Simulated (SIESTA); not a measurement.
Crystal: TiS2.

```
Ti S
1.0
     3.41200    0.00000    0.00000
    -1.70600    2.95488    0.00000
     0.00000    0.00000    5.69500
Ti S
1 2
Direct
  0.00000 0.00000 0.00000
  0.66667 0.33333 0.75000
  0.33333 0.66667 0.25000
```

Base run:

- Program: SIESTA 5.4.2
- Functional: PBE
- Potentials or basis: PseudoDojo 0.4 standard (PBE files)
- Basis: DZ (energy shift 0.003 Ry; two zetas on semicore shells)
- Grid cutoff: 800 Ry
- Energy shift: 0.003 Ry
- k mesh: 9 × 9 × 5
- Occupations: fermi-dirac, width 0.05 eV
- Spin: no spin polarisation

Its results: band gap on the k mesh none (metal or under the smearing width); pressure 2.4 GPa; largest force 0.306 eV/Å.

Task: The run is repeated on the same cell with these changes: basis from DZ (energy shift 0.003 Ry; two zetas on semicore shells) to DZP (energy shift 0.003 Ry; two zetas on semicore shells). What comes out?

Result: Band gap on the k mesh none (metal or under the smearing width); pressure 1.1 GPa; largest force 0.096 eV/Å.

Caveats: the basis of atomic orbitals isn't converged, which shifts pressures, moduli and gaps; the basis has no polarisation orbitals (some runs).

Of two timed runs behind this (PBE single point; inputs of 3 atoms), the shorter took 21 s of wall time and the longer 45 s, on one thread of Intel Xeon 6975P-C (Granite Rapids). Launch command of the longer: `siesta < TiS2.fdf > TiS2.out 2>&1`. The hosts were shared with other jobs.
